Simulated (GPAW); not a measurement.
Crystal: Nb.

```
CELL_PARAMETERS angstrom
-1.66395 1.66395 1.66395
1.66395 -1.66395 1.66395
1.66395 1.66395 -1.66395
ATOMIC_POSITIONS crystal
Nb 0.00000 0.00000 0.00000
```

| Item | Value |
| --- | --- |
| Program | GPAW 26.7.0 |
| Task | relaxation of cell and atoms |
| Functional | PBE |
| Potentials or basis | GPAW PAW data sets (gpaw-data 1.2.1) |
| Cutoff | 600 eV |
| Basis | pw |
| k mesh | 11 × 11 × 11 |
| Occupations | fermi-dirac, width 0.05 eV |
| Spin | no spin polarisation |

At the start: pressure -2.7 GPa; volume 18.43 Å³/atom.

Where does the relaxation end?

Over 3 steps the energy falls by 2.3 meV/atom and the volume is 18.13 Å³/atom (-1.6 %); space group Im-3m (No. 229, to 0.05 Å).

Step by step:
```csv
step,energy change (eV),largest force (eV/Å),pressure (GPa),volume (Å³)
1,0.0000,0.0000,-2.73,18.43
2,-0.0023,0.0000,-0.48,18.18
3,-0.0023,0.0000,0.00,18.13
```

Final structure:
```cif
data_structure
_symmetry_space_group_name_H-M 'P 1'
_symmetry_Int_Tables_number 1
_cell_length_a 2.8664
_cell_length_b 2.8664
_cell_length_c 2.8664
_cell_angle_alpha 109.471
_cell_angle_beta 109.471
_cell_angle_gamma 109.471
_cell_volume 18.13
loop_
_atom_site_label
_atom_site_type_symbol
_atom_site_fract_x
_atom_site_fract_y
_atom_site_fract_z
_atom_site_occupancy
Nb1 Nb 0.00000 0.00000 0.00000 1
```

Caveat: the real-space grid changes only in steps as the cell moves.

Cost: the PBE cell relaxation behind this needed 28 s on one thread of Intel Xeon Platinum 8488C (Sapphire Rapids). The host was shared with other jobs, which can slow a run.
